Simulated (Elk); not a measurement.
## BiSe with the speed of light scaled

```
Bi Se
1.0
     0.00000    2.99500    2.99500
     2.99500    0.00000    2.99500
     2.99500    2.99500    0.00000
Bi Se
1 1
Direct
  0.00000 0.00000 0.00000
  0.50000 0.50000 0.50000
```

The cell is entry 9008603 of the Crystallography Open Database, unrelaxed.

Level of theory: DFT with PBEsol, scalar-relativistic, in Elk 11.2.3 (with local patches); a Γ-centred 9×9×9 k mesh, Fermi–Dirac smearing of 0.054 eV, R·Kmax = 7.5, lmax = 8, sphere radii Bi 2.89, Se 2.48 bohr, no spin polarisation. all-electron APW+lo with Dirac cores.

Spin–orbit coupling is left out of the bands (the Dirac cores keep it), which matters for the heavy atoms. Elk's basis wasn't converged run by run.

The speed of light is multiplied by the factor in the first column at a fixed cell: 100 is the non-relativistic limit, and factors under 1 make relativity stronger than in nature. Core levels are depths below the Fermi level (valence top where gapped); d and s states are counted within 12 eV under the Fermi level.

```json
{"c/c0": "0.75", "N(EF), interpolated DOS (states/eV/atom)": "0.71", "Bi 5s (eV)": "198.5", "Bi 5p splitting (eV)": "60.56", "filled s in the sphere (e)": "0.08", "sphere electrons − Z, Bi": "-1.553"}
{"c/c0": "1", "N(EF), interpolated DOS (states/eV/atom)": "0.72", "Bi 5s (eV)": "153.6", "Bi 5p splitting (eV)": "?", "filled s in the sphere (e)": "1.54", "sphere electrons − Z, Bi": "?"}
{"c/c0": "3", "N(EF), interpolated DOS (states/eV/atom)": "0.74", "Bi 5s (eV)": "124.3", "Bi 5p splitting (eV)": "?", "filled s in the sphere (e)": "1.42", "sphere electrons − Z, Bi": "-1.856"}
{"c/c0": "100", "N(EF), interpolated DOS (states/eV/atom)": "0.74", "Bi 5s (eV)": "121.5", "Bi 5p splitting (eV)": "0.00", "filled s in the sphere (e)": "1.40", "sphere electrons − Z, Bi": "-1.881"}
```

Question: What belongs in the row "1", column "sphere electrons − Z, Bi"?

Answer: -1.673.

Question: What belongs in the row "1", column "Bi 5p splitting (eV)"?

Answer: 24.74.

Question: Fill in "Bi 5p splitting (eV)" for the row "3".

Answer: 2.10.

Question: One more run gave N(EF), interpolated DOS (states/eV/atom) = 0.72, Bi 5s (eV) = 138.3, Bi 5p splitting (eV) = 12.82, filled s in the sphere (e) = 1.52, sphere electrons − Z, Bi = -1.753. By which factor was the speed of light scaled?

Answer: 1.3. The s level of the table deepens steadily as c falls, which places it among the rows.

Question: How does the Bi 5p splitting scale with c?

Answer: From c/c0 = 0.75 to 3 it falls from 60.56 to 2.10 eV, a power of c^-2.42. First-order theory gives c^−2; the excess comes from higher orders in (Z/c)², which pull the p1/2 state in.

Timing: 5 timed runs behind this (inputs of 2 atoms) took 26 to 28 s of wall time each (median 27 s), on one thread of AMD EPYC 7B13 (Zen 3). Launch command: `OMP_NUM_THREADS=1 elk`. The hosts were shared with other jobs, which can slow a run.
